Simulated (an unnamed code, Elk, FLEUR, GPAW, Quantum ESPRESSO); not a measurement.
Ir: energy against volume and a worked fit

It takes space group Fm-3m (No. 225, cubic). Conventional cell: a = 3.831 Å, b = 3.831 Å, c = 3.831 Å, α = 90.00°, β = 90.00°, γ = 90.00°. Ir (site symmetry m-3m) has 12 Ir at 2.71 Å as nearest neighbours.

The cell was scaled at fixed shape and fractions and run with GPAW, PAW data sets generated for this functional, cutoff 600 eV; PBEsol, k mesh 12 × 12 × 12 on the cell of 1 atom, fermi-dirac occupations of 0.05 eV, no spin polarisation, no spin-orbit coupling. Energies are those that the program minimises, any entropy of the smearing included. For a metal such a mesh isn't converged to the digits shown.

```csv
V (Å³/atom),energy over the lowest row (meV/atom)
13.2152,58.18
13.4963,22.52
13.7775,3.75
14.0587,0.00
14.3399,9.54
14.6210,?
14.9022,62.59
```

Fit the third-order Birch-Murnaghan form, give V0, B0 and B′, and predict the energy left open.

With y = (V0/V)^(2/3), E = E0 + (9 V0 B0/16) [(y - 1)³ B′ + (y - 1)² (6 - 4y)]. Least squares through the rows shown give V0 = 13.9928 Å³/atom, E0 = -0.37 meV, B0 = 387.2 GPa (1 eV/Å³ = 160.218 GPa) and B′ = 5.01, with a largest miss of 0.01 meV. At V = 14.6210 the form with these constants gives 30.84 meV; the run gave 30.86 meV an atom. Other set-ups at this level, from all their volumes (Å³/atom, GPa): Elk, all-electron APW+lo, large basis: V0 14.037, B0 387.1; FLEUR, all-electron, FLAPW: V0 14.037, B0 387.5; the unnamed code, all-electron LAPW, scalar-relativistic: V0 14.032, B0 387.4; Quantum ESPRESSO, GBRV 1.5 PBEsol: V0 14.038, B0 387.4. Measured volume: 14.15 Å³/atom at 299.15 K (a printed reference work), so the fit lies -1.1 % from it. The runs are for a static lattice.

Wall times: PBEsol equation of state in the unnamed code, 72 s on one thread. The hosts were shared with other jobs. The unnamed code was a development build. Quantum ESPRESSO was version 7.5.
